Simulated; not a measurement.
# AgI: pressure against volume

One table from this session's results is given with a row withheld; the runs are named, their logs left out.

Program: an electronic-structure code. Level of theory: DFT PBE, scalar-relativistic. These are calculated values, not measurements.

**Starting point**

Symmetry: P4/nmm, No. 129, tetragonal system. The conventional cell has a = 4.580 Å, b = 4.580 Å, c = 6.000 Å, α = 90.00°, β = 90.00°, γ = 90.00°. Ag (site symmetry -4m2) has 4 I at 2.91 Å and 4 Ag at 3.24 Å as nearest neighbours. I (site symmetry 4mm) has 4 Ag at 2.91 Å as nearest neighbours.

Coordinates:

```
CELL_PARAMETERS angstrom
4.58000 0.00000 0.00000
0.00000 4.58000 0.00000
0.00000 0.00000 6.00000
ATOMIC_POSITIONS crystal
Ag 0.00000 0.00000 0.00000
Ag 0.50000 0.50000 0.00000
I 0.50000 0.00000 0.30000
I 0.00000 0.50000 0.70000
```

Atoms are numbered in the order of the input: Ag1, Ag2, I3, I4.

Set-up of the first run:

Input file input.yaml:

```yaml
crystal:
  lattice:
    - [4.4865043779, 0.0, 0.0]
    - [0.0, 4.4865043779, 0.0]
    - [0.0, 0.0, 5.8775166523]
  atoms:
    - { symbol: Ag, position: [0.0, 0.0, 0.0] }
    - { symbol: Ag, position: [0.5, 0.5, 0.0] }
    - { symbol: I, position: [0.5, 0.0, 0.3] }
    - { symbol: I, position: [0.0, 0.5, 0.7] }
kpoints:
  mp_grid: { grid: [5, 5, 4] }
  band_path:
    path:
      - [0.0, 0.0, 0.0]
      - [0.0, 0.5, 0.0]
      - [0.5, 0.5, 0.0]
      - [0.0, 0.0, 0.0]
      - [0.0, 0.0, 0.5]
      - [0.0, 0.5, 0.5]
      - [0.5, 0.5, 0.5]
      - [0.0, 0.0, 0.5]
      - [0.0, 0.5, 0.0]
    npoints: 5
scf:
  occupations: { method: fermi_dirac, width: 0.01 }
hamiltonian:
  xc: pbe
  pseudopotentials: { kind: all_electron, lapw: { basis_error: 0.001 } }
output:
  forces: true
  stress: true
  eigenvalues: true
```

Run with:

```console
$ dft run input.yaml --threads 1 --pin off --max-ram 4096MiB --backend cpu --events-out ev --progress --plain --runs-dir out
```

Steps of the session up to this table: Volume × 0.94, LAPW; Volume × 0.94, PAW; Volume × 0.94, crystal datasets; Volume × 0.98, LAPW; Volume × 0.98, PAW; Volume × 0.98, crystal datasets; Volume × 1.01, LAPW; Volume × 1.01, PAW; Volume × 1.01, crystal datasets; Volume × 1.04, LAPW; Volume × 1.04, PAW; Volume × 1.04, crystal datasets.

One of the session's tables, all rows but one given; the rest of the session is left out.

```
          method  volume (Å³/atom)  pressure (GPa)  gap on the k mesh (eV)  largest force (eV/Å)
            LAPW            29.577            3.20                    1.29                 0.252
            LAPW            30.835            1.40                    1.30                 0.046
            LAPW            31.779            0.31                    1.31                 0.235
            LAPW            32.723           -0.58                    1.32                 0.400
             PAW            29.577               ?                       ?                     ?
             PAW            30.835            1.39                    1.30                 0.047
             PAW            31.779            0.31                    1.31                 0.236
             PAW            32.723           -0.59                    1.32                 0.400
crystal datasets            29.577            3.20                    1.29                 0.252
crystal datasets            30.835            1.40                    1.30                 0.046
crystal datasets            31.779            0.31                    1.31                 0.235
crystal datasets            32.723           -0.59                    1.32                 0.399
```

Estimate the missing values for PAW, 29.577.

As computed: pressure (GPa): 3.19; gap on the k mesh (eV): 1.29; largest force (eV/Å): 0.250. In the column «pressure (GPa)» it lies between crystal datasets, 30.835 (1.40) and LAPW, 29.577 (3.20).

Limits of these values: Shape and positions are held, so a fully relaxed modulus can be lower. Warnings in the runs' records: gradients without spin orbit, crystal datasets made.

Run times: 12 timed runs behind this (inputs of 4 atoms) took 3.5 to 20 s of wall time each (median 5.7 s), on one thread of Intel Xeon 6975P-C (Granite Rapids). The hosts were shared, so the times are rough. The program was a development build.
